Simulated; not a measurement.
## Al2O3: single point with PBE

Al2O3:

```
CELL_PARAMETERS angstrom
2.88432 0.02884 0.00000
-1.41718 2.48348 0.00000
0.00000 0.00000 9.33675
ATOMIC_POSITIONS crystal
Al 0.00000 0.00000 0.85001
Al 0.00000 0.00000 0.14999
O 0.33333 0.66667 0.77768
O 0.66667 0.33333 0.00000
O 0.33333 0.66667 0.22232
```

The cell comes from a database or a generator and needn't be the stable form of this composition.

The cell isn't the ideal one: strained by +2 %.

```
Program             : unnamed code
Task                : single point
Functional          : PBE
Potentials or basis : built-in PAW
Cutoff              : 420 eV (not typed: the program's choice for these potentials)
k mesh              : 8 × 8 × 3
Occupations         : fermi-dirac, width 0.05 eV
Spin                : no spin polarisation
```

```yaml
Pressure: 0.1 GPa
Largest_force: 0.274 eV/Å
Band_gap_on_the_k_mesh: 4.79 eV, indirect (least direct gap 5.02 eV)
```

Forces on the atoms (eV/Å):
```
Al  -0.270  0.007  0.046
Al  -0.270  0.007 -0.046
O    0.169 -0.008 -0.047
O    0.202  0.002  0.000
O    0.169 -0.008  0.047
```

Stress tensor (GPa, compression positive):
```
 0.11 -2.44  0.00
-2.44  0.14  0.00
 0.00  0.00  0.13
```

Levels at points of the mesh, in eV from the valence-band top:
| k point | band 9 | band 10 | band 11 | band 12 | band 13 | band 14 | band 15 | band 16 |
| --- | --- | --- | --- | --- | --- | --- | --- | --- |
| (0.00, 0.00, 0.00) | -1.20 | -0.55 | -0.46 | -0.23 | 4.79 | 7.40 | 7.79 | 9.13 |
| (0.00, -0.50, 0.00) | -1.96 | -0.98 | -0.81 | -0.58 | 7.82 | 8.89 | 9.06 | 11.02 |
| (-0.50, 0.00, 0.00) | -1.87 | -0.91 | -0.82 | -0.58 | 7.93 | 8.93 | 9.18 | 11.07 |
| (-0.50, -0.50, 0.00) | -2.05 | -1.05 | -0.81 | -0.58 | 7.72 | 8.85 | 8.94 | 10.98 |

It took 3.5 s on 2 threads of Arm Neoverse V2 (shared host), peak memory 0.36 GiB.

Caveat: odd divisions of the mesh miss points on the zone boundary, where band edges often lie, so the gap on the mesh can be too wide; the pressure holds a Pulay correction of +0.5 GPa for the finite cutoff. A k mesh can miss the band edges.
